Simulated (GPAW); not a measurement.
# HBr (Fmmm) in GPAW: convergence with convergence criteria

Aim: find how far convergence criteria must go before the results for HBr settle, at PBE. This setting moves, with any that are tied to it; all else stays.

Program: GPAW 26.7.0. These are calculated values, not measurements. Logs are shortened: lines on timing, memory, paths and dates and some standing lists are left out, and cuts for length are marked. The log counts tension as positive stress, the text compression.

## (1) Starting point

Symmetry: Fmmm, No. 69, orthorhombic system. The conventional cell has a = 5.555 Å, b = 5.640 Å, c = 6.063 Å, α = 90.00°, β = 90.00°, γ = 90.00°. Br (site symmetry mmm) has 6 H at 2.78 to 3.03 Å as nearest neighbours. Around H (site symmetry mmm) lie 6 Br at 2.78 to 3.03 Å.

## (2) With convergence criteria density=0.001 energy=0.01 eigenstates=0.0001

run.py reads:

```python
from ase.dft.bandgap import bandgap
from ase.io import read, write
from ase.units import GPa
from gpaw import GPAW, PW

atoms = read('POSCAR')

calc = GPAW(mode=PW(600),
            xc='PBE',
            kpts={'size': (6, 6, 6), 'gamma': True},
            occupations={'name': 'fermi-dirac', 'width': 0.05},
            nbands=11,
            convergence={'density': 0.001, 'energy': 0.01, 'eigenstates': 0.0001},
            maxiter=100,
            txt='gpaw.txt')
atoms.calc = calc
energy = atoms.get_potential_energy()
forces = atoms.get_forces()
stress = atoms.get_stress()
calc.write('gs.gpw')
write('result.traj', atoms)
print(f'Energy: {energy:.6f} eV')
print('Forces (eV/A):')
print(forces.round(4))
print('Stress (GPa):', (stress / GPa).round(3))
print('Fermi level:', round(calc.get_fermi_level(), 4), 'eV')
print(f'Gap: {bandgap(calc)[0]:.4f} eV, direct: {bandgap(calc, direct=True)[0]:.4f} eV')
```

POSCAR reads:

```
HBr
1.0
    0.0000000000      2.8200000000      3.0315000000
    2.7775000000      0.0000000000      3.0315000000
    2.7775000000      2.8200000000      0.0000000000
Br H
1 1
Direct
    0.5000000000      0.5000000000      0.5000000000
    0.0000000000      0.0000000000      0.0000000000
```

Potentials or basis: GPAW PAW data sets (gpaw-data 1.2.1), pw.

On the command line:

```sh
> OMP_NUM_THREADS=1 python run.py
```

Run time: 13 s. Hardware: 1 thread of Intel Xeon Platinum 8259CL at 2.50GHz (Skylake/Cascade Lake), shared host; peak memory 0.16 GiB.

Results:

```
Free energy            : -2.6374 eV
Pressure               : -7.1 GPa
Band gap on the k mesh : none (metal or under the smearing width)
```

## (3) With convergence criteria default

run.py, as its differences from that of step 2:

```diff
@@ -12,3 +12,2 @@
             nbands=11,
-            convergence={'density': 0.001, 'energy': 0.01, 'eigenstates': 0.0001},
             maxiter=100,
```

POSCAR is that of step 2.

Potentials or basis: GPAW PAW data sets (gpaw-data 1.2.1), pw.

On the command line:

```sh
> OMP_NUM_THREADS=1 python run.py
```

Run time: 17 s. Hardware: 1 thread of Intel Xeon Platinum 8259CL at 2.50GHz (Skylake/Cascade Lake), shared host; peak memory 0.16 GiB.

Results (log left out):

| Item | Value |
| --- | --- |
| Free energy | -2.6374 eV |
| Pressure | -7.1 GPa |
| Band gap on the k mesh | none (metal or under the smearing width) |

## (4) With convergence criteria density=1e-05 energy=1e-05

run.py, as its differences from that of step 3:

```diff
@@ -12,2 +12,3 @@
             nbands=11,
+            convergence={'density': 1e-05, 'energy': 1e-05},
             maxiter=100,
```

POSCAR is that of step 3.

On the command line:

```sh
> OMP_NUM_THREADS=1 python run.py
```

Run time: 17 s. Hardware: 1 thread of Intel Xeon Platinum 8259CL at 2.50GHz (Skylake/Cascade Lake), shared host; peak memory 0.16 GiB.

Results (log left out):

```
Free energy            : -2.6374 eV
Pressure               : -7.1 GPa
Band gap on the k mesh : none (metal or under the smearing width)
```

## (5) With convergence criteria density=1e-05 forces=0.0001

run.py, as its differences from that of step 4:

```diff
@@ -12,3 +12,3 @@
             nbands=11,
-            convergence={'density': 1e-05, 'energy': 1e-05},
+            convergence={'density': 1e-05, 'forces': 0.0001},
             maxiter=100,
```

POSCAR is that of step 4.

On the command line:

```sh
> OMP_NUM_THREADS=1 python run.py
```

Run time: 18 s. Hardware: 1 thread of Intel Xeon Platinum 8259CL at 2.50GHz (Skylake/Cascade Lake), shared host; peak memory 0.16 GiB.

Results (log left out):

```
Free energy            : -2.6374 eV
Pressure               : -7.1 GPa
Band gap on the k mesh : none (metal or under the smearing width)
```

## (6) With convergence criteria density=1e-06 energy=1e-06 eigenstates=1e-10

run.py, as its differences from that of step 5:

```diff
@@ -12,3 +12,3 @@
             nbands=11,
-            convergence={'density': 1e-05, 'forces': 0.0001},
+            convergence={'density': 1e-06, 'energy': 1e-06, 'eigenstates': 1e-10},
             maxiter=100,
```

POSCAR is that of step 5.

Potentials or basis: GPAW PAW data sets (gpaw-data 1.2.1), pw.

On the command line:

```sh
> OMP_NUM_THREADS=1 python run.py
```

gpaw.txt:

```text
__  _  _
 | _ |_)|_||  |
 |__||  | ||/\| - 26.7.0

Input parameters:
  mode=PW(ecut=600.0),
  convergence={'density': 1e-06, 'energy': 1e-06, 'eigenstates': 1e-10},
  kpts=MonkhorstPack(size=(6, 6, 6), gamma=True),
  maxiter=100,
  nbands=11,
  occupations=Occupations(name='fermi-dirac', width=0.05),
  xc=XC(name='PBE')

Diagonalizing LCAO Hamiltonian
Converting LCAO to pw mode

                Br

       H

Atoms  # Å, Bohr magnetons
|   | symbol |        x |        y |        z |    initial magnetic moments |
|---|--------|----------|----------|----------|-----------------------------|
| 0 |     Br | 2.777500 | 2.820000 | 3.031500 | ( 0.0000,  0.0000,  0.0000) |
| 1 |      H | 0.000000 | 0.000000 | 0.000000 | ( 0.0000,  0.0000,  0.0000) |

Unit cell  # Å
| periodic |        x |        y |        z |  lengths |    angles |
|----------|----------|----------|----------|----------|-----------|
|      yes | 0.000000 | 2.820000 | 3.031500 | 4.140337 | 61.703110 |
|      yes | 2.777500 | 0.000000 | 3.031500 | 4.111508 | 60.970756 |
|      yes | 2.777500 | 2.820000 | 0.000000 | 3.958144 | 57.326133 |

Number of symmetries: 8
Symmetry operations  # r_c * U_cc + t_c -> r_c
|   | kind |            matrix            |
|---|------|------------------------------|
| 0 |  σ   |  1, 0, 0,  1, 0,-1,  1,-1, 0 |
| 1 |  E   |  1, 0, 0,  0, 1, 0,  0, 0, 1 |
| 2 |  C2  |  0, 1,-1,  1, 0,-1,  0, 0,-1 |
| 3 |  σ   |  0, 1,-1,  0, 1, 0, -1, 1, 0 |
| 4 |  C2  |  0,-1, 1,  0,-1, 0,  1,-1, 0 |
| 5 |  σ   |  0,-1, 1, -1, 0, 1,  0, 0, 1 |
| 6 |  i   | -1, 0, 0,  0,-1, 0,  0, 0,-1 |
| 7 |  C2  | -1, 0, 0, -1, 0, 1, -1, 1, 0 |

BZ-sampling:
  Number of BZ points: 216
  Number of IBZ points: 46

  Monkhorst-Pack size: [6, 6, 6]
  Monkhorst-Pack shift: [0.08333333333333333, 0.08333333333333333, 0.08333333333333333]

K-points  # in reciprocal-cell coordinates
|     |                                coordinates |     weight |
|-----|--------------------------------------------|------------|
|   0 | (  0.00000000,   0.00000000,   0.00000000) | 0.00462963 |
|   1 | (  0.00000000,   0.16666667,   0.16666667) | 0.00925926 |
|   2 | (  0.00000000,   0.33333333,   0.33333333) | 0.00925926 |
|   3 | (  0.00000000,   0.50000000,   0.50000000) | 0.00462963 |
|   4 | (  0.16666667,  -0.33333333,   0.50000000) | 0.00925926 |
|   5 | (  0.16666667,   0.00000000,   0.16666667) | 0.00925926 |
|   6 | (  0.16666667,   0.16666667,   0.00000000) | 0.00925926 |
|   7 | (  0.16666667,   0.16666667,   0.16666667) | 0.03703704 |
|   8 | (  0.16666667,   0.16666667,   0.33333333) | 0.01851852 |
|   9 | (  0.16666667,   0.33333333,   0.16666667) | 0.01851852 |
| ... |                                            |            |
|  45 | (  0.50000000,   0.50000000,   0.50000000) | 0.01851852 |

Plane wave coefficients: 1612
Cutoff: 600.0 eV

Spin-components: 1 (collinear spins)
Bands:           11
Projectors:      8
Spin-degeneracy: 2
Datatype:        complex128

Parallelization:
  kpt:    1
  domain: 1
  band:   1

Density:
  Valence electrons: 8.0
  Components: 1
  Grid points: [24 24 24]
  Charge: 0.0  # |e|

Potential:
  Grid points: [24 24 24]

species:
  Br:
    name:    Bromine
    Z:       35.0
    valence: 7
    core:    28
    charge:  0.0  # [|e|]
    compensation charges:
      type: gauss
      rc: 0.35  # [Å]
      lmax: 2
    cutoffs:
      filter: 1.98  # [Å]
      core: 2.38  # [Å]
    projectors
    | kind |    occ | energy [eV] | rcut [Å] |
    |------|--------|-------------|----------|
    |   4s |  2.000 |     -20.121 |    1.111 |
    |   4p |  5.000 |      -7.861 |    1.111 |
    |    s |        |       7.091 |    1.111 |
    |    p |        |      19.351 |    1.111 |
    |    d |        |       0.000 |    1.111 |

    Using partial waves for Br as LCAO basis

  H:
    name:    Hydrogen
    Z:       1.0
    valence: 1
    core:    0
    charge:  0.0  # [|e|]
    compensation charges:
      type: gauss
      rc: 0.15  # [Å]
      lmax: 2
    cutoffs:
      filter: 0.85  # [Å]
      core: 0.53  # [Å]
    projectors
    | kind |    occ | energy [eV] | rcut [Å] |
    |------|--------|-------------|----------|
    |   1s |  1.000 |      -6.494 |    0.476 |
    |    s |        |      20.717 |    0.476 |
    |    p |        |       0.000 |    0.476 |

    Using partial waves for H as LCAO basis

Reference energy: -70914.737891  # eV

eigensolver:
  PPCG
  Converge bands: occupied
  niter=2

density mixing:
  MSR1-Mixer
  Pratt-step length: 0.05
  Maximum mixing coefficient: 0.75
  Old densities: 10
  SVD Regularization: 0.005
  Good broyden scale: 1.0
  Trust region scale: 1.0
  Backstep threshold: 4.0
  History deletion threshold: 6.0
  Fourier metric: weight=20.0, sigma=0.015

occupation numbers:
  Fermi-Dirac:
    width: 0.0500  # eV

poisson solver:
  ecut: 4800.0  # eV

xc functional:
  name: PBE with 2 nearest neighbor stencil

convergence criteria:
- Maximum integral of absolute [dens]ity change: 1e-06 electrons / valence electron
- Maximum [total energy] change in last 3 cyles: 1e-06 eV / valence electron
- Maximum integral of absolute [eigenst]ate change: 1e-10 eV^2 / valence electron
maximum number of iterations: 100

SCF iterations
|iter     | |      energy | eigst |  dens |
|---------|-|-------------|-------|-------|
|iter:   1| |   -2.821694 | -1.24 |       |
|iter:   2| |   -2.760614 | -3.42 | -1.06 |
|iter:   3| |   -2.635563 | -3.00 | -1.14 |
|iter:   4| |   -2.633864 | -3.88 | -1.75 |
|iter:   5| |   -2.633818 | -4.50 | -2.13 |
|iter:   6| |   -2.633881 | -5.92 | -2.71 |
|iter:   7| |   -2.633887 | -7.07 | -3.37 |
|iter:   8| |   -2.633888c| -8.54 | -4.28 |
|iter:   9| |   -2.633888c| -9.88 | -4.90 |
|iter:  10| |   -2.633888c|-10.62c| -5.42 |
|iter:  11| |   -2.633888c|-11.50c| -6.65c|

Converged in 11 steps
Energy contributions relative to reference atoms: (reference = -70914.737891)

Energy contributions:
  Kinetic:          -4.533789
  Coulomb:           2.461719
  Zero:              0.011286
  External:          0.000000
  Xc:               -0.569638
  Entropy:          -0.006931
  Spinorbit:         0.000000
  ----------------------------
  Free energy:      -2.637353
  Extrapolated:     -2.633888

dipole moment: (-2.751675, -2.793780, -3.003314)  # |e|*Ang

Fermi level: -1.293
Eigenvalues  # (at kpt = [0.000, 0.000, 0.000])
| band index |      eig [eV] | occ [0-2] |
|------------|---------------|-----------|
|          0 |       -14.657 |     2.000 |
|          1 |        -1.880 |     2.000 |
|          2 |        -1.404 |     1.802 |
|          3 |        -1.365 |     1.617 |
|          4 |        -1.287 |     0.938 |
|          5 |         8.546 |     0.000 |
|          6 |         9.699 |     0.000 |
|          7 |        10.233 |     0.000 |
|          8 |        10.337 |     0.000 |
|          9 |        12.223 |     0.000 |
|         10 |        12.695 |     0.000 |

No gap
No difference between direct/indirect transitions

Forces  # eV/Ang
|       x |       y |        z |
|---------|---------|----------|
| 0.00000 | 0.00000 |  0.00000 |  # Br   0
| 0.00000 | 0.00000 | -0.00000 |  # H    1

Stress tensor  # eV/Ang^3
|        x |        y |        z |
|----------|----------|----------|
| 0.057643 | 0.000000 | 0.000000 |
| 0.000000 | 0.049971 | 0.000000 |
| 0.000000 | 0.000000 | 0.024458 |

# Writing to gs.gpw (mode='')
```

stdout:

```text
Energy: -2.633888 eV
Forces (eV/A):
[[ 0.  0.  0.]
 [ 0.  0. -0.]]
Stress (GPa): [9.235 8.006 3.919 0.    0.    0.   ]
Fermi level: -1.2932 eV
Gap: 0.0000 eV, direct: 0.0000 eV
```

Wall time 20 s (1 thread of Intel Xeon Platinum 8259CL at 2.50GHz (Skylake/Cascade Lake), shared host); peak memory 0.16 GiB.

Results:

- Free energy: -2.6374 eV
- Pressure: -7.1 GPa
- Band gap on the k mesh: none (metal or under the smearing width)

## (7) Result

```tsv
convergence criteria	energy less the tightest run, at zero smearing (meV/atom)	SCF cycles	CPU time (s)	peak memory (GiB)
density=0.001 energy=0.01 eigenstates=0.0001	0.00	7	13	0.16
default	0.00	8	17	0.16
density=1e-05 energy=1e-05	0.00	10	17	0.16
density=1e-05 forces=0.0001	0.00	11	18	0.16
density=1e-06 energy=1e-06 eigenstates=1e-10	0.00	11	20	0.16
```

Against the tightest run, the energy stays within 1 meV/atom from density=0.001 energy=0.01 eigenstates=0.0001 on. The tightest run that finished is the yardstick and may itself not be fully converged.
